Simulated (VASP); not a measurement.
InTe:

```
CELL_PARAMETERS angstrom
-4.30882 4.30882 3.60054
4.30882 -4.30882 3.60054
4.30882 4.30882 -3.60054
ATOMIC_POSITIONS crystal
In 0.75000 0.75000 0.00000
In 0.25000 0.25000 0.00000
In 0.25000 0.75000 0.50000
In 0.75000 0.25000 0.50000
Te 0.67918 0.17918 0.85835
Te 0.17918 0.32082 0.50000
Te 0.82082 0.67918 0.50000
Te 0.32082 0.82082 0.14165
```

The cell is a database's computed one.

- Program: VASP 6.6.1
- Task: relaxation of cell and atoms
- Functional: PBE
- Potentials or basis: VASP PAW PBE potentials, release 64 (In_d, Te)
- Cutoff: 600 eV
- k mesh: 6 × 6 × 6
- Occupations: gaussian, width 0.03 eV
- Spin: no spin polarisation

At the start: pressure 0.7 GPa; volume 33.42 Å³/atom.

**Question.** Where does the relaxation end?

**Answer.** Over 8 steps the energy falls by 2.5 meV/atom and the volume is 33.64 Å³/atom (+0.6 %); space group I4/mcm (No. 140, to 0.05 Å).

Step by step:
```tsv
step	energy change (eV)	largest force (eV/Å)	pressure (GPa)	volume (Å³)
1	0.0000	0.2578	0.74	267.39
2	-0.0154	0.0197	-0.25	273.40
3	-0.0162	0.0624	-0.08	272.26
4	-0.0172	0.0528	-0.07	271.77
5	-0.0191	0.0247	-0.03	270.28
6	-0.0184	0.0272	0.07	267.32
7	-0.0195	0.0039	0.01	269.08
8	-0.0197	0.0044	-0.02	269.12
```

Final structure:
```
In Te
1.0
    -4.31468    4.31468    3.61396
     4.31468   -4.31468    3.61396
     4.31468    4.31468   -3.61396
In Te
4 4
Cartesian
  0.0000 0.0000 5.4209
  0.0000 0.0000 1.8070
  4.3147 0.0000 1.8070
  0.0000 4.3147 1.8070
  1.5690 5.8837 0.0000
  2.7457 1.5690 0.0000
  1.5690 2.7457 3.6140
  2.7457 -1.5690 3.6140
```

The PBE cell relaxation behind this (8 atoms in its input) took 34 min of wall time on 2 MPI ranks of AMD EPYC 7R13 (Zen 3). Command: `mpirun -np 2 vasp_std > vasp.out`. The host was shared with other jobs, which can slow a run.
